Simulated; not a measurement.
Runs of the program on Pb. Symmetry: Fm-3m, No. 225, cubic system. Conventional cell: a = 4.950 Å, b = 4.950 Å, c = 4.950 Å, α = 90.00°, β = 90.00°, γ = 90.00°. Pb (site symmetry m-3m) is surrounded by 12 Pb at 3.50 Å.

```csv
task,level,potentials or basis,spin,fixed moment (μB),cell,k mesh,cutoff (eV),smearing,basis xc grid,basis error allowed,other keys,pressure (GPa),moment (μB)
atomic charges,RPBE,"all-electron LAPW, non-relativistic","collinear, program default start",1.0,as given,9 × 9 × 9,153,fermi-dirac 0.1 eV,-,0.001 eV/atom,-,(a),-
band structure,BLYP+D3(BJ)+ATM,"all-electron LAPW, scalar-relativistic","non-collinear, ferromagnetic start",-,as given,7 × 7 × 7,154,fermi-dirac 0.1 eV,-,0.001 eV/atom,-,1.4,0.00
band structure,RPBE+D3(BJ)+ATM,"all-electron LAPW, inner shells corrected to Dirac's equation",off,-,cell strained at random at fixed volume,9 × 9 × 9,169,fermi-dirac 0.05 eV,-,0.0005 eV/atom,-,-16.5,-
projected density of states,RPBE,"all-electron LAPW, non-relativistic","non-collinear, ferromagnetic start",-,cell strained at random,7 × 7 × 7,151,cold 0.1 eV,4,0.002 eV/atom,basis.xc_grid = 4,6.1,0.00
single point,r2SCAN+D3(BJ),"all-electron LAPW, scalar-relativistic",off,-,cell strained at random,9 × 9 × 9,194,fermi-dirac 0.05 eV,-,0.00025 eV/atom,hamiltonian.pseudopotentials.lapw.basis_error = 0.00025,0.1,-
```

Task: Fill in the values left out.

Result: (a) 8.7.

Caveats: spin-orbit coupling is left out, which moves the levels of the heavy elements (some runs); pairwise dispersion overbinds metals, which lowers pressure and volume (some runs); relativity is left out, which matters for the heavier elements (some runs); the k mesh is thin for a metal, which can move the energy by tens of meV per atom (some runs); the starting moments weren't kept (some runs); the total moment is fixed, so each spin has its own Fermi level (some runs); the program listed the state as in doubt (some runs).

Run times: 5 timed runs behind this took 3.8 to 43 s of wall time each (median 21 s), on one thread of AMD EPYC 9R45 (Zen 5) or Intel Xeon 6975P-C (Granite Rapids). For example: r2SCAN+D3(BJ) single point, 21 s. Launch command: `dft run input.yaml --threads 1 --pin off --max-ram 2560MiB --backend cpu --events-out ev --progress --plain --runs-dir out`. The hosts were shared, so the times are rough. The program was a development build.
